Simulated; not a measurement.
Runs of the program on CrB2. The structure is hexagonal, space group P6/mmm (No. 191). Conventional cell: a = 2.970 Å, b = 2.970 Å, c = 3.070 Å, α = 90.00°, β = 90.00°, γ = 120.00°. Around Cr (site symmetry 6/mmm) lie 12 B at 2.30 Å. Around B (site symmetry -6m2) lie 3 B at 1.71 Å.

```tsv
task	level	cell	k mesh	points for each segment of the path	gap on the mesh (eV)	pressure (GPa)	moment (μB)	relaxed volume (Å³/atom)
relaxation of cell and atoms	PBEsol	relaxed	10 × 10 × 9	-	-	0.0	0.53	7.36
band structure	PBEsol	as given	10 × 10 × 9	14	none	-11.3	(b)	-
relaxation of cell and atoms	PBEsol+D4	relaxed	7 × 7 × 7	-	none	0.0	(a)	7.22
phonons	PBEsol	as given	9 × 9 × 7	-	none	-	1.08	-
```

Alike in all rows: potentials or basis built-in PAW; spin collinear, ferromagnetic start; cutoff (eV) 420; smearing fermi-dirac 0.05 eV.

Estimate the missing entries.

(a) 0.44; (b) 1.15.

Caveats: a cell with one magnetic atom can't hold antiferromagnetic order, which such compounds often take; the PAW data sets come from PBE, with cores solved anew for the run's functional, which leaves a small shift of forces and pressure; the plane-wave basis is chosen anew once the cell has moved, so the energies of steps on either side of that aren't comparable (some runs); pairwise dispersion overbinds metals, which lowers pressure and volume (some runs).

A k mesh can miss the band edges.

A gap of «none» marks a metal or a gap under the smearing width.

Not every run made on this cell is shown here.

Wall-clock times: PBEsol band structure (3 atoms), 1.7 s; PBEsol cell relaxation (3 atoms), 6.7 s; PBEsol phonon run, 17 s; PBEsol+D4 cell relaxation (3 atoms), 26 s. They ran on 2 threads of AMD EPYC 9R45 (Zen 5) or Intel Xeon at 2.7 GHz. Launch command: `dft run input.yaml --threads 2 --pin off --max-ram 5632MiB --backend cpu --events-out ev --progress --plain --runs-dir out`. This isn't a like-for-like benchmark. The hosts were shared, and the program was a development build.
